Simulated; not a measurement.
# CaSn3: structure and electronic properties

One table from this session's results is given with a row withheld; the runs are named, their logs left out.

Method: DFT PBE, scalar-relativistic, plane waves, PAW.

## Starting point

It takes space group Pm-3m (No. 221, cubic). Conventional cell: a = 4.732 Å, b = 4.732 Å, c = 4.732 Å, α = 90.00°, β = 90.00°, γ = 90.00°. Ca (site symmetry m-3m) has 12 Sn at 3.35 Å as nearest neighbours. Sn (site symmetry 4/mmm) is surrounded by 4 Ca at 3.35 Å and 8 Sn at 3.35 Å.

Structure file:

```cif
data_structure
_symmetry_space_group_name_H-M 'P 1'
_symmetry_Int_Tables_number 1
_cell_length_a 4.7320
_cell_length_b 4.7320
_cell_length_c 4.7320
_cell_angle_alpha 90.000
_cell_angle_beta 90.000
_cell_angle_gamma 90.000
_cell_volume 105.96
loop_
_atom_site_label
_atom_site_type_symbol
_atom_site_fract_x
_atom_site_fract_y
_atom_site_fract_z
_atom_site_occupancy
Ca1 Ca 0.00000 0.00000 0.00000 1
Sn1 Sn 0.00000 0.50000 0.50000 1
Sn2 Sn 0.50000 0.00000 0.50000 1
Sn3 Sn 0.50000 0.50000 0.00000 1
```

The structure comes from the Crystallography Open Database.

Set-up of the first run:

(A quick probe on a coarse mesh, which set the mesh and smearing, is not shown.)

File input.yaml:

```yaml
crystal:
  lattice:
    - [4.732, 0.0, 0.0]
    - [0.0, 4.732, 0.0]
    - [0.0, 0.0, 4.732]
  atoms:
    - { symbol: Ca, position: [0.0, 0.0, 0.0] }
    - { symbol: Sn, position: [0.0, 0.5, 0.5] }
    - { symbol: Sn, position: [0.5, 0.0, 0.5] }
    - { symbol: Sn, position: [0.5, 0.5, 0.0] }
basis:
  ecutwfc: 420
kpoints:
  mp_grid: { grid: [10, 10, 10] }
hamiltonian:
  xc: pbe
scf:
  occupations: { method: gaussian, width: 0.1 }
output:
  forces: true
  stress: true
  eigenvalues: true
relax:
  adjacent_minimum: "off"
  f_tol: 0.005
  max_steps: 80
  cell: { stress_tol: 0.05 }
```

Among the steps run: The relaxation; Bands, states and charges; Level of theory: r2SCAN; Level of theory: PBE with spin-orbit coupling; The same geometry with PBEsol.

One table of the session follows, with a row left open; its other results are not shown here.

```
                       level  pressure (GPa)
                         PBE             0.0
                      r2SCAN            -1.1
PBE with spin-orbit coupling             0.0
                      PBEsol               ?
```

**Question.** Estimate the row for PBEsol.

The run gave: pressure (GPa): -2.5. In the column «pressure (GPa)» it is the lowest.

All at the geometry relaxed with the first.

Caveats from the session: The projections leave out shells that the potentials don't hold, such as empty d states.

Wall times with 4 atoms in the input, where recorded: PBE single point (2 runs), 1.9 to 38 s each; PBE cell relaxation, 38 s; PBEsol single point, 39 s; r2SCAN single point, 74 s; PBE single point with spin-orbit coupling, 2.9 min. They ran on one thread (processor not recorded). The times give a sense of scale, and aren't a controlled comparison. The program was a development build.
